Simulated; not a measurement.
Input and command of a calculation (plane waves; scalar-relativistic PAW potentials unless the input names others):

```yaml
crystal:
  lattice:
    - [3.20884505, 0.0, 0.0]
    - [-1.604422525, 2.7789413301, 0.0]
    - [0.0, 0.0, 27.8647903989]
  atoms:
    - { symbol: Mg, position: [0.6666666667, 0.3333333333, 0.2684822364] }
    - { symbol: Mg, position: [0.3333333333, 0.6666666667, 0.3619119851] }
    - { symbol: Mg, position: [0.6666666667, 0.3333333333, 0.4539157757] }
    - { symbol: Mg, position: [0.3333333333, 0.6666666667, 0.5460842272] }
    - { symbol: Mg, position: [0.6666666667, 0.3333333333, 0.638088012] }
    - { symbol: Mg, position: [0.3333333333, 0.6666666667, 0.7315177636] }
basis:
  ecutwfc: "30 meV"
kpoints:
  mp_grid: { grid: [12, 12, 1] }
hamiltonian:
  xc: pbe
scf:
  occupations: { method: gaussian, width: 0.1 }
  max_iter: 80
output:
  forces: true
  eigenvalues: true
efield:
  axis: 3
  dipole_correction: true
  ramp_width: 0.04
```

```bash
dft run input.yaml --threads 4 --pin off --max-ram 8192MiB --backend cpu --events-out ev --progress --plain --runs-dir out
```

Task: What will the program do with this input?

Result: The program refuses it, because of a cutoff in the wrong unit (basis.ecutwfc: 420 → "30 meV"). With the sound run's settings it is accepted.

Abridged log:
```
Error: inconsistent input (basis.ecutwfc, kpoints): the smallest per-k basis holds n_pw = 0 plane waves (k-point 1, counted from 0 among those solved) but the deck needs at least 31 band(s) per channel, and no run solves more bands than the smallest per-k basis has plane waves; raise basis.ecutwfc until the smallest per-k basis, which caps the automatic band count, holds at least 31 plane waves
```